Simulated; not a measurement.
# ScF3 with hydrogen replacing F, one structure, two calculations

Cell: a cell of ScF3 (space group P6_3/mmc) built from a measured structure from the Crystallography Open Database (COD), with the ions relaxed around the defect (PBE).

```cif
data_Sc6HF17
_symmetry_space_group_name_H-M 'Amm2'
_symmetry_Int_Tables_number 38
_cell_length_a 8.0229
_cell_length_b 7.8163
_cell_length_c 13.5382
_cell_angle_alpha 90.000
_cell_angle_beta 90.000
_cell_angle_gamma 90.000
loop_
_atom_site_label
_atom_site_type_symbol
_atom_site_symmetry_multiplicity
_atom_site_Wyckoff_symbol
_atom_site_fract_x
_atom_site_fract_y
_atom_site_fract_z
Sc1 Sc 8 f 0.7495 0.2500 0.2500
Sc2 Sc 4 c 0.2545 0.5000 0.9999
H H 2 b 0.5000 0.5000 0.0020
F8 F 4 d 0.0000 0.2519 0.7506
F9 F 4 e 0.5000 0.2520 0.2494
F10 F 2 a 0.0000 0.5000 0.9988
F13 F 8 f 0.7457 0.3191 0.1060
F14 F 8 f 0.2568 0.3190 0.8940
F15 F 4 c 0.7521 0.5000 0.2879
F18 F 4 c 0.2510 0.5000 0.7121
```

One atom of each set is listed; the run and its k-mesh use a cell of 24 atoms with edges of 7.82, 7.82, 8.02 Å.

First run. The numbers come from a DFT calculation (PBE, plane waves and PAW, scalar-relativistic, 420 eV cutoff, Γ-centred 3×3×3 k-points, Fermi–Dirac smearing 0.01 eV).

```tsv
site	V_zz (10²¹ V/m²)	η
Sc1	0.58	0.45
Sc2	1.28	0.62
H	0.96	0.01
F8	5.86	0.08
F9	5.99	0.08
F10	6.28	0.06
F13	5.37	0.06
F14	5.35	0.05
F15	5.53	0.15
F18	5.53	0.15
```

Second run. The same atoms and settings, except that the functional is r2SCAN and the cutoff is 500 eV.

**Question.** Given the first result, estimate the second.

**Answer.** 

```csv
site,V_zz,η,change of V_zz
Sc1,0.56,0.55,-0.02
Sc2,1.53,0.48,+0.25
H,0.99,0.01,+0.03
F8,5.61,0.10,-0.25
F9,5.74,0.10,-0.25
F10,6.08,0.08,-0.20
F13,5.18,0.06,-0.19
F14,5.17,0.05,-0.18
F15,5.33,0.14,-0.20
F18,5.32,0.14,-0.21
```

The largest change of V_zz is on Sc2, from 1.28 to 1.53. In per cent, |V_zz| changes by -3 to +20 on Sc, +3 on H, -4 to -3 on F (all sites that start above 0.5).

The defect repeats with the cell of 24 atoms, so it feels its images: sites between two images don't show the values beside a lone defect, and zeros or small values of η there can come from the images' arrangement. F and Sc carry a gradient in the pure host already, so the values there aren't the defect's effect alone. The relaxation keeps the site symmetry mm2 of the start, so the impurity can move only along its axis; a start off the site could end lower.

Of two timed runs behind this (inputs of 24 atoms), the shorter needed 2.2 min of wall time and the longer 2.5 min, on one thread of Arm Neoverse V2. Launch command: `dft run input.yaml --threads 1 --pin off --max-ram 3072MiB --backend cpu --events-out ev --progress --plain --runs-dir out`. The machines were shared, so the times are rough. The program was a development build.
